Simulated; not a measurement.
Here is a calculation.

input.yaml

```yaml
crystal:
  lattice:
    - [0.0, 3.08, 3.08]
    - [3.08, 0.0, 3.08]
    - [3.08, 3.08, 0.0]
  atoms:
    - { symbol: Te, position: [0.5, 0.5, 0.5] }
    - { symbol: In, position: [0.0, 0.0, 0.0] }
hamiltonian:
  xc: pbe
  pseudopotentials: { kind: paw, source: dft }
kpoints:
  mp_grid: { grid: [8, 8, 8] }
  band_path:
    path:
      - [[0.0, 0.0, 0.0], [0.5, 0.0, 0.5], [0.5, 0.25, 0.75], [0.375, 0.375, 0.75], [0.0, 0.0, 0.0], [0.5, 0.5, 0.5], [0.625, 0.25, 0.625], [0.5, 0.25, 0.75], [0.5, 0.5, 0.5], [0.375, 0.375, 0.75]]
      - [[0.625, 0.25, 0.625], [0.5, 0.0, 0.5]]
    npoints: 14
scf:
  occupations: { method: fermi_dirac, width: 0.05 }
  n_extra_bands: 6
output:
  forces: true
  stress: true
  eigenvalues: true
  fatbands: true
```

Potentials or basis: built-in PAW earlier set.

Run with:

```bash
$ dft run input.yaml --threads 2 --pin off --max-ram 5120MiB --backend cpu --events-out ev --progress --plain --runs-dir out
```

**Question.** Predict the band gap on the k mesh.

**Answer.** None (metal or under the smearing width).

**Question.** Predict the pressure.

**Answer.** 3.0 GPa.

Levels at the corners of the path, in eV from the Fermi level:
```csv
point,band 16,band 17,band 18,band 19,band 20,band 21,band 22,band 23
Γ,-2.31,-1.74,-1.74,-1.74,5.22,5.22,5.22,5.46
X,-5.37,-4.11,-3.38,-3.38,2.66,6.81,6.81,7.99
W,-5.60,-4.55,-4.55,0.23,2.48,5.21,5.21,8.05
K,-5.84,-4.93,-2.85,-1.53,3.93,4.67,5.71,6.69
Γ,-2.31,-1.74,-1.74,-1.74,5.22,5.22,5.22,5.46
L,-7.10,-1.49,-1.49,1.03,1.86,1.86,2.03,8.59
U,-5.84,-4.93,-2.85,-1.53,3.93,4.67,5.71,6.69
W,-5.60,-4.55,-4.55,0.23,2.48,5.21,5.21,8.05
L,-7.10,-1.49,-1.49,1.03,1.86,1.86,2.03,8.59
K,-5.84,-4.93,-2.85,-1.53,3.93,4.67,5.71,6.69
U,-5.84,-4.93,-2.85,-1.53,3.93,4.67,5.71,6.69
X,-5.37,-4.11,-3.38,-3.38,2.66,6.81,6.81,7.99
```

Caveat: spin-orbit coupling is left out, which moves the levels of the heavy elements.

Timing: the PBE band structure behind this (2 atoms in its input) took 9 s (wall time) on 2 threads of Arm Neoverse V2, with a peak memory of 0.47 GiB. The host was shared, so the time is rough. The program was a development build.
